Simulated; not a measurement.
All numbers below come from DFT PBE, scalar-relativistic, plane waves, PAW. Settings: cutoff 420 eV, Γ-centred meshes spaced at most about 0.3 Å⁻¹, and about 0.25 Å⁻¹ or finer for metals (2π included), Gaussian smearing. No spin polarisation.

These are static total energies at zero pressure.

Two relaxed structures of TiMo:

A.

Space group P-6m2 (No. 187). a = 3.087 Å, b = 3.087 Å, c = 4.010 Å, α = 90.00°, β = 90.00°, γ = 120.00°
```csv
atom,site,symmetry,x,y,z
Ti,1a,-6m2,0.0000,0.0000,0.0000
Mo,1f,-6m2,0.6667,0.3333,0.5000
```

B.

Space group Cmmm (No. 65). a = 3.184 Å, b = 4.663 Å, c = 4.299 Å, α = 90.00°, β = 90.00°, γ = 90.00°
```csv
atom,site,symmetry,x,y,z
Ti,2c,mmm,0.5000,0.0000,0.5000
Mo,2a,mmm,0.0000,0.0000,0.0000
```

Question: Which form is favoured at zero pressure, and by what margin per atom?

Answer: B is lower, by 0.31 eV/atom. A has space group P-6m2 (No. 187), 16.5 Å³/atom and no gap on its mesh; B has Ti and Mo ordered on bcc sites, space group Cmmm (No. 65), 16.0 Å³/atom and no gap. Counting all near atoms (those within 1.25 times the shortest distance at each site; a plus sign parts nearer from farther groups), A has Ti 6+6, Mo 6+6 and B has Ti 8+6, Mo 8+6. The denser one is the lower, and pressure would at first widen the difference. Origin: A, invented; B, reached from a Materials Project cell. Shaken at random and relaxed again, B came back. Checks on B: no imaginary mode at Γ (other wave vectors untested).

Cells without such a test can be saddle points.
